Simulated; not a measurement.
# CaPd (Pm-3m): a series of runs

One crystal, CaPd, is run at these levels: PBE; tasks: single point.

Everything below comes from runs of the program. Logs are shortened: lines on timing, memory, paths and dates and some standing lists are left out, and cuts for length are marked.

**1. The structure**

Symmetry: Pm-3m, No. 221, cubic system. The conventional cell has a = 3.506 Å, b = 3.506 Å, c = 3.506 Å, α = 90.00°, β = 90.00°, γ = 90.00°. Pd (site symmetry m-3m) is surrounded by 8 Ca at 3.04 Å. Ca (site symmetry m-3m) is surrounded by 8 Pd at 3.04 Å.

The cell comes from a database or a generator and needn't be the stable form of this composition.

**2. Single point, PBE**

The input, input.yaml:

```yaml
crystal:
  lattice:
    - [3.50568548, 0.0, 0.0]
    - [0.0, 3.50568548, 0.0]
    - [0.0, 0.0, 3.50568548]
  atoms:
    - { symbol: Pd, position: [0.5, 0.5, 0.5] }
    - { symbol: Ca, position: [0.0, 0.0, 0.0] }
kpoints:
  mp_grid: { grid: [8, 8, 8] }
scf:
  occupations: { method: gaussian, width: 0.02 }
hamiltonian:
  xc: pbe
  pseudopotentials: { kind: all_electron, lapw: { basis_error: 0.001 } }
output:
  forces: true
  stress: true
  eigenvalues: true
```

Potentials or basis: all-electron LAPW, scalar-relativistic.

Run with:

```sh
$ dft run input.yaml --threads 1 --pin off --max-ram 3072MiB --backend cpu --events-out ev --progress --plain --runs-dir out
```

Log:

```text
Warning: RAYON_NUM_THREADS=1 ignored (pool sized by the plan → 1); use --threads N
LAPW: plane waves up to 6.982 Å⁻¹, error target 1.0e-3 eV per atom; small_component_spin mean_spin; Ca in spheres of 1.420 Å, 10 of its electrons in bands, Dirac shells []; Pd in spheres of 1.616 Å, 18 of its electrons in bands, Dirac shells [] (how accurate: hamiltonian.pseudopotentials.lapw.basis_error, Limitations)
Engine: dft, aarch64-unknown-linux-gnu
Pseudopotentials: kind: all_electron
Pseudopotential: Pd, LAPW, valence charge 18, lapw/all_electron/scalar/gaussian/Pd, Koelling and Harmon's equation, gaussian nucleus
Pseudopotential: Ca, LAPW, valence charge 10, lapw/all_electron/scalar/gaussian/Ca, Koelling and Harmon's equation, gaussian nucleus
Functional definition: PBE
  parameter kappa = 0.804
  parameter beta = 0.06672455060314922
  exchange = pbe_x(kappa = kappa, mu = beta*pi^2/3)
  correlation = pbe_c(beta = beta)
Crystal: 2 atoms, lattice volume = 43.084 Å³
Basis set: ecut = 185.7096261220087 eV, 251 PW (Γ), exchange–correlation at level 2
Bands: 18, of which v1, the nominal top of the filled ones, is band 14 counted from 1 (13 counted from 0)
Symmetry: 48 space group operations
Space group: Pm-3m (ITA 221), of the structure as read, at distance tolerance 3.5e-5 Å
k-points: 35 of 512
Non-local potential: Pd, projectors of the file, none
Non-local potential: Ca, projectors of the file, none
Initial density: superposition of atomic densities (chi_scale 0.1, normalization cell, long waves kept (reshape's long-wave potential 0.00 eV rms))
Initial wavefunctions: plane waves of lowest kinetic energy (no species holds an atomic orbital)
Functional: x = pbe(κ = 0.804, μ = 0.2195149727645171), c = pbe(β = 0.06672455060314922)
iter 1 solved again at ethr=1.52e-2 eV; its pass at ethr=1.00e-1 eV (dr2=4.25e0 eV) is discarded
SCF iter   1: F=—  HF=-155825.435353 eV  |F-HF|=—  |Δ(HF+E_count)|=         —  Δρ=7.08e-2  dr2=4.25e0  ethr=1.52e-2  ⟨swp⟩=2.0  Hψ=4455  notcnv=0
preconditioner: auto → Resta (q_TF=auto, 2.539 Å⁻¹)  ε∞=5.7  [insulator: Δε(μ)=0.156 eV  Ē_g=11.104 eV  σ=0.020 eV  W_gap=0.64  n_scr=18 (ndim 8)  ℏωp=24.0 eV  f_vac=0.000  D(μ)=1.61/eV (n_scr^D=18)  ε∞_Penn≈5.7]
SCF iter   2: F=—  HF=-155832.612591 eV  |F-HF|=—  |Δ(HF+E_count)|=    7.18e0  Δρ=5.48e-2  dr2=2.35e0  ethr=1.52e-2  ⟨swp⟩=3.1  Hψ=2331  notcnv=0
SCF iter   3: F=—  HF=-155823.709047 eV  |F-HF|=—  |Δ(HF+E_count)|=    8.90e0  Δρ=2.84e-2  dr2=6.82e-1  ethr=8.39e-3  ⟨swp⟩=2.9  Hψ=2122  notcnv=0
SCF iter   4: F=—  HF=-155822.501428 eV  |F-HF|=—  |Δ(HF+E_count)|=    1.21e0  Δρ=9.16e-3  dr2=7.62e-2  ethr=2.44e-3  ⟨swp⟩=2.7  Hψ=2114  notcnv=0
SCF iter   5: F=—  HF=-155822.470277 eV  |F-HF|=—  |Δ(HF+E_count)|=   3.12e-2  Δρ=4.31e-3  dr2=1.71e-2  ethr=2.72e-4  ⟨swp⟩=2.7  Hψ=2110  notcnv=0
SCF iter   6: F=—  HF=-155822.458840 eV  |F-HF|=—  |Δ(HF+E_count)|=   1.14e-2  Δρ=2.74e-3  dr2=7.40e-3  ethr=6.10e-5  ⟨swp⟩=2.0  Hψ=1971  notcnv=0
iter 7 solved again at ethr=1.98e-6 eV; its pass at ethr=2.64e-5 eV (dr2=5.55e-4 eV) is discarded
SCF iter   7: F=—  HF=-155822.455792 eV  |F-HF|=—  |Δ(HF+E_count)|=   3.05e-3  Δρ=7.07e-4  dr2=5.55e-4  ethr=1.98e-6  ⟨swp⟩=2.0  Hψ=3300  notcnv=0
SCF iter   8: F=—  HF=-155822.455661 eV  |F-HF|=—  |Δ(HF+E_count)|=   1.30e-4  Δρ=3.85e-4  dr2=1.51e-4  ethr=1.98e-6  ⟨swp⟩=2.0  Hψ=1923  notcnv=0
SCF iter   9: F=—  HF=-155822.455587 eV  |F-HF|=—  |Δ(HF+E_count)|=   7.45e-5  Δρ=1.79e-4  dr2=3.15e-5  ethr=5.40e-7  ⟨swp⟩=2.0  Hψ=1923  notcnv=0
SCF iter  10: F=—  HF=-155822.455566 eV  |F-HF|=—  |Δ(HF+E_count)|=   2.13e-5  Δρ=7.19e-6  dr2=1.81e-8  ethr=1.13e-7  ⟨swp⟩=2.0  Hψ=1923  notcnv=0
SCF iter  11: F=-155822.455557 eV  HF=-155822.455557 eV  |F-HF|=9.98e-9  |Δ(HF+E_count)|=   8.53e-6  Δρ=3.29e-6  dr2=7.60e-9  ethr=6.47e-11  ⟨swp⟩=3.1  Hψ=2274  notcnv=0
SCF 1 converged in 11 iterations: F = -155822.455557 eV  dr2 = 7.60e-9
SCF converged after 11 iterations
Free energy (F): -155822.455557 eV
Harris-Foulkes:  -155822.455557 eV  (|F-HF|=9.98e-9)
Internal energy: -155822.455058 eV  (E = F + TS)
E sigma→0 (E₀):  -155822.455308 eV
Entropy (-TS):   -0.000499 eV (-0.249 meV/atom)
Fermi energy:    12.508894 eV
--- Per-component energies (eV) ---
  E_band       = -350.614190
  E_kinetic    = 161957.714237
  E_xc         = -4908.301909
  E_electrostatic = -312871.867386  (all electrons and nuclei)
  E_smearing   = -0.000499  (= −TS)
  E_closure    = 0.000000  (closes the sum)
  E_atoms      = -155815.522672  (free atoms, spherical and without spin; not in F)
  Σ components = -155822.455557   (vs F -155822.455557, Δ=0.00e0)
  Basis errors (estimates in eV, not in F): energy 2.8e-4 per atom: plane waves 2.3e-4 (1.2e-4 summed), levels above the bands 0.0e0, relativity 3.8e-8, radial functions 4.8e-5, core shells 1.6e-6; eigenvalues (radial functions only) 2.4e-6; not estimated: angular momenta, meshes, grids; target (lapw.basis_error) 1.0e-3; muffin-tin radii Ca 1.420 Å, Pd 1.616 Å
--- Forces (eV/Å), atoms counted from 1 ---
  atom   1  Pd     0.00000000    -0.00000000     0.00000000
  atom   2  Ca    -0.00000000     0.00000000     0.00000000
  max |Σ_I F_I| component: 3.50e-30 eV/Å
--- Stress (GPa, compression-positive) ---
        1.860896      -0.000000       0.000000
       -0.000000       1.860896       0.000000
        0.000000       0.000000       1.860896
  P = ⅓ Tr σ = 1.8609 GPa (18.609 kbar)
--- Band table (eV; the first three rows and the last of 35) ---
  k-point 0: bands = ["-71.2515", "-36.9974", "-36.9974", "-36.9974", "-27.9031", "-8.8377", "-8.8377", "-8.8377", "7.4502", "9.3373", "9.3373", "10.6816", "10.6816", "10.6816", "15.6410", "15.6410", "18.3800", "18.3800"]
  k-point 1: bands = ["-71.2514", "-36.9994", "-36.9973", "-36.9973", "-27.8999", "-8.8759", "-8.8352", "-8.8352", "7.6877", "9.3948", "9.4499", "10.6440", "10.6440", "10.7020", "15.5397", "15.5590", "17.7393", "17.7393"]
  k-point 2: bands = ["-71.2512", "-37.0040", "-36.9969", "-36.9969", "-27.8920", "-8.9670", "-8.8294", "-8.8294", "8.3429", "9.5416", "9.7614", "10.5558", "10.5558", "10.7520", "14.8997", "15.2853", "16.8945", "16.8945"]
  k-point 34: bands = ["-71.2501", "-37.0080", "-37.0080", "-37.0080", "-27.8432", "-9.0263", "-9.0263", "-9.0263", "9.8781", "9.8781", "9.8781", "11.2879", "11.2879", "13.1082", "13.1082", "13.1082", "17.2924", "19.0181"]
```

Run time: 7.2 s. Hardware: 1 thread of Arm Neoverse V1, shared host; peak memory 0.28 GiB.

What came out:

```
Free energy            : -155822.4556 eV
Pressure               : 1.9 GPa
Band gap on the k mesh : none (metal or under the smearing width)
```

**3. Single point, PBE**

input.yaml, as its differences from that of step 2:

```diff
@@ -11,3 +11,3 @@
 scf:
-  occupations: { method: gaussian, width: 0.02 }
+  occupations: { method: gaussian, width: 0.1 }
 hamiltonian:
```

Potentials or basis: all-electron LAPW, scalar-relativistic.

Run with:

```sh
$ dft run input.yaml --threads 1 --pin off --max-ram 3072MiB --backend cpu --events-out ev --progress --plain --runs-dir out
```

Wall time 7.2 s (1 thread of Arm Neoverse V1, shared host); peak memory 0.28 GiB.

The run converged. Its results:

```yaml
Free_energy: -155822.4591 eV
Pressure: 1.8 GPa
Band_gap_on_the_k_mesh: none (metal or under the smearing width)
```

Levels at points of the mesh, in eV from the Fermi level:
```csv
k point,band 12,band 13,band 14,band 15,band 16,band 17
"(0.00, 0.00, 0.00)",-1.88,-1.88,-1.88,3.09,3.09,5.83
"(0.00, 0.00, -0.50)",-2.12,-1.74,-1.51,-0.24,2.35,3.58
"(0.00, -0.50, -0.50)",-2.40,-1.30,0.32,1.55,1.55,3.46
"(-0.50, -0.50, -0.50)",-1.27,-1.27,0.55,0.55,0.55,4.74
```
